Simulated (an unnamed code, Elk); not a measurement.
Files that Elk wrote for LaSe, in atomic units. The calculation used Elk 11.2.3 with local patches, DFT, PBE, all-electron APW+lo, Dirac cores, scalar-relativistic bands.

```xyz
2
Lattice="0.0000 3.0240 3.0240 3.0240 0.0000 3.0240 3.0240 3.0240 0.0000" Properties=species:S:1:pos:R:3 pbc="T T T"
La    0.0000    0.0000    0.0000
Se    3.0240    3.0240    3.0240
```

The cell is COD entry 1537354, as deposited and not checked against the literature; nothing was relaxed.

The runs use a Γ-centred 8×8×8 k mesh, Fermi–Dirac smearing of 0.0136 eV, R·Kmax = 8 on the mean sphere radius, lmax = 10, no spin polarisation; local orbitals for empty d or f shells were added to the species files; the unnamed code's LAPW agrees with Elk's plain run of this crystal in finding no gap (where the two part, Elk's levels and gaps are left out).

EVALCORE.OUT

```
Species :    1 (La), atom :    1
 n =  1, l =  0, k =  1 :   -1422.374824    
 n =  2, l =  0, k =  1 :   -225.8620870    
 n =  2, l =  1, k =  1 :   -212.9698112    
 n =  2, l =  1, k =  2 :   -197.7868960    
 n =  3, l =  0, k =  1 :   -47.86226267    
 n =  3, l =  1, k =  1 :   -42.42938753    
 n =  3, l =  1, k =  2 :   -39.47006524    
 n =  3, l =  2, k =  2 :   -29.95921795    
 n =  3, l =  2, k =  3 :   -29.32610983    
 n =  4, l =  0, k =  1 :   -9.215053301    
 n =  4, l =  1, k =  1 :   -7.216704559    
 n =  4, l =  1, k =  2 :   -6.587877317    
 n =  4, l =  2, k =  2 :   -3.313701027    
 n =  4, l =  2, k =  3 :   -3.204650858    
Species :    2 (Se), atom :    1
 n =  1, l =  0, k =  1 :   -458.9003076    
 n =  2, l =  0, k =  1 :   -58.53354024    
 n =  2, l =  1, k =  1 :   -52.45721995    
 n =  2, l =  1, k =  2 :   -50.92254206    
 n =  3, l =  0, k =  1 :   -7.340564528    
 n =  3, l =  1, k =  1 :   -5.262918208    
 n =  3, l =  1, k =  2 :   -5.047152095
```

LINENGY.OUT

```
Species : 1 (La), atom : 1
 APW functions :
  l = 0, energy derivative = 0 :   0.1500000000    
  l = 1, energy derivative = 0 :   0.1500000000    
  l = 2, energy derivative = 0 :   0.1500000000    
  l = 3, energy derivative = 0 :   0.1500000000    
  l = 4, energy derivative = 0 :   0.1500000000    
  l = 5, energy derivative = 0 :   0.1500000000    
  l = 6, energy derivative = 0 :   0.1500000000    
  l = 7, energy derivative = 0 :   0.1500000000    
  l = 8, energy derivative = 0 :   0.1500000000    
  l = 9, energy derivative = 0 :   0.1500000000    
  l = 10, energy derivative = 0 :   0.1500000000    
 local-orbital functions :
  l.o. = 1, l = 0, energy derivative = 0 :   0.1500000000    
  l.o. = 1, l = 0, energy derivative = 1 :   0.1500000000    
  l.o. = 2, l = 1, energy derivative = 0 :   0.1500000000    
  l.o. = 2, l = 1, energy derivative = 1 :   0.1500000000    
  l.o. = 3, l = 2, energy derivative = 0 :   0.1500000000    
  l.o. = 3, l = 2, energy derivative = 1 :   0.1500000000    
  l.o. = 4, l = 0, energy derivative = 0 :   0.1500000000    
  l.o. = 4, l = 0, energy derivative = 0 :  -0.8804820759    
  l.o. = 5, l = 1, energy derivative = 0 :   0.1500000000    
  l.o. = 5, l = 1, energy derivative = 0 :  -0.2502259200    
  l.o. = 6, l = 3, energy derivative = 0 :   0.5000000000    
  l.o. = 6, l = 3, energy derivative = 1 :   0.5000000000    
  l.o. = 7, l = 3, energy derivative = 0 :   0.5000000000    
  l.o. = 7, l = 3, energy derivative = 1 :   0.5000000000    
  l.o. = 7, l = 3, energy derivative = 2 :   0.5000000000    
Species : 2 (Se), atom : 1
 APW functions :
  l = 0, energy derivative = 0 :   0.1500000000    
  l = 1, energy derivative = 0 :   0.1500000000    
  l = 2, energy derivative = 0 :   0.1500000000    
  l = 3, energy derivative = 0 :   0.1500000000    
  l = 4, energy derivative = 0 :   0.1500000000    
  l = 5, energy derivative = 0 :   0.1500000000    
  l = 6, energy derivative = 0 :   0.1500000000    
  l = 7, energy derivative = 0 :   0.1500000000    
  l = 8, energy derivative = 0 :   0.1500000000    
  l = 9, energy derivative = 0 :   0.1500000000    
  l = 10, energy derivative = 0 :   0.1500000000    
 local-orbital functions :
  l.o. = 1, l = 0, energy derivative = 0 :   0.1500000000    
  l.o. = 1, l = 0, energy derivative = 1 :   0.1500000000    
  l.o. = 2, l = 1, energy derivative = 0 :   0.1500000000    
  l.o. = 2, l = 1, energy derivative = 1 :   0.1500000000    
  l.o. = 3, l = 2, energy derivative = 0 :   0.1500000000    
  l.o. = 3, l = 2, energy derivative = 1 :   0.1500000000    
  l.o. = 4, l = 2, energy derivative = 0 :   0.1500000000    
  l.o. = 4, l = 2, energy derivative = 0 :   -1.449199449    
  l.o. = 5, l = 0, energy derivative = 0 :   0.1500000000    
  l.o. = 5, l = 0, energy derivative = 0 :  -0.3256009415E-01
  l.o. = 6, l = 2, energy derivative = 0 :   0.1500000000    
  l.o. = 6, l = 2, energy derivative = 1 :   0.1500000000    
  l.o. = 6, l = 2, energy derivative = 2 :   0.1500000000
```

Problem. The reference level, the Fermi level, lies at 0.33201 Ha. How far below it, in eV, is the 1s level of the first atom?

Solution. 38713.8 eV.

Wall times with 2 atoms in the input: unnamed code, 47 s on one thread (processor not recorded). Some hosts were shared with other jobs. The unnamed code was a development build.
